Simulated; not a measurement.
C3N4, one structure, two calculations

Cell: a Materials Project structure (computed, not necessarily an observed phase).

Space group P-6m2 (No. 187); a = 7.1345, c = 7.0399 Å, γ = 120.00°.

```csv
site,Wyckoff,site symmetry,x,y,z
C1,3j,mm2,0.0952,0.5476,0.0000
C4,3j,mm2,0.7794,0.5587,0.0000
C7,3k,mm2,0.1125,0.2249,0.5000
C10,3k,mm2,0.7864,0.2136,0.5000
N13,1c,-6m2,0.3333,0.6667,0.0000
N14,6l,m..,0.6684,0.0053,0.0000
N17,1e,-6m2,0.6667,0.3333,0.0000
N18,6m,m..,0.0020,0.3297,0.5000
N21,1b,-6m2,0.0000,0.0000,0.5000
N22,1f,-6m2,0.6667,0.3333,0.5000
```

One atom of each set is listed.

First run. All values are calculated (DFT, PBE, plane waves and PAW, scalar-relativistic, 420 eV cutoff, Γ-centred 5×5×4 k-points, Fermi–Dirac smearing 0.02 eV), not measured.

| site | V_zz (10²¹ V/m²) | η |
| --- | --- | --- |
| C1 | -2.00 | 0.62 |
| C4 | -2.59 | 0.29 |
| C7 | -2.57 | 0.34 |
| C10 | -2.06 | 0.47 |
| N13 | -8.26 | 0.00 |
| N14 | -9.37 | 0.28 |
| N17 | -2.85 | 0.00 |
| N18 | -9.38 | 0.27 |
| N21 | -2.75 | 0.00 |
| N22 | -8.28 | 0.00 |

Second run. The same atoms and settings, except that the functional is r2SCAN and the cutoff is 500 eV.

**Question.** Given the first result, estimate the second.

**Answer.** 

```json
{"site": "C1", "V_zz": "-2.22", "η": "0.77", "change of V_zz": "-0.22"}
{"site": "C4", "V_zz": "-2.86", "η": "0.39", "change of V_zz": "-0.27"}
{"site": "C7", "V_zz": "-2.84", "η": "0.45", "change of V_zz": "-0.27"}
{"site": "C10", "V_zz": "-2.29", "η": "0.62", "change of V_zz": "-0.23"}
{"site": "N13", "V_zz": "-8.66", "η": "0.00", "change of V_zz": "-0.40"}
{"site": "N14", "V_zz": "-9.57", "η": "0.31", "change of V_zz": "-0.20"}
{"site": "N17", "V_zz": "-2.96", "η": "0.00", "change of V_zz": "-0.11"}
{"site": "N18", "V_zz": "-9.59", "η": "0.29", "change of V_zz": "-0.21"}
{"site": "N21", "V_zz": "-2.88", "η": "0.00", "change of V_zz": "-0.13"}
{"site": "N22", "V_zz": "-8.64", "η": "0.00", "change of V_zz": "-0.36"}
```

The largest change of V_zz is on N13, from -8.26 to -8.66. In per cent, |V_zz| changes by +11 on C, +2 to +5 on N (all sites that start above 0.5).

For the second run: At this cell the principal stresses reach 6 GPa in size with r2SCAN, which can matter for small gradients. The largest force is 0.4 eV/Å, so the atoms aren't at the calculated equilibrium and relaxing them would move these values.

Run times: of two timed runs behind this (inputs of 28 atoms), the shorter took 63 s of wall time and the longer 2 min, on one thread of Arm Neoverse V1. Launch command: `dft run input.yaml --threads 1 --pin off --max-ram 2560MiB --backend cpu --events-out ev --progress --plain --runs-dir out`. The hosts were shared with other jobs. The program was a development build.
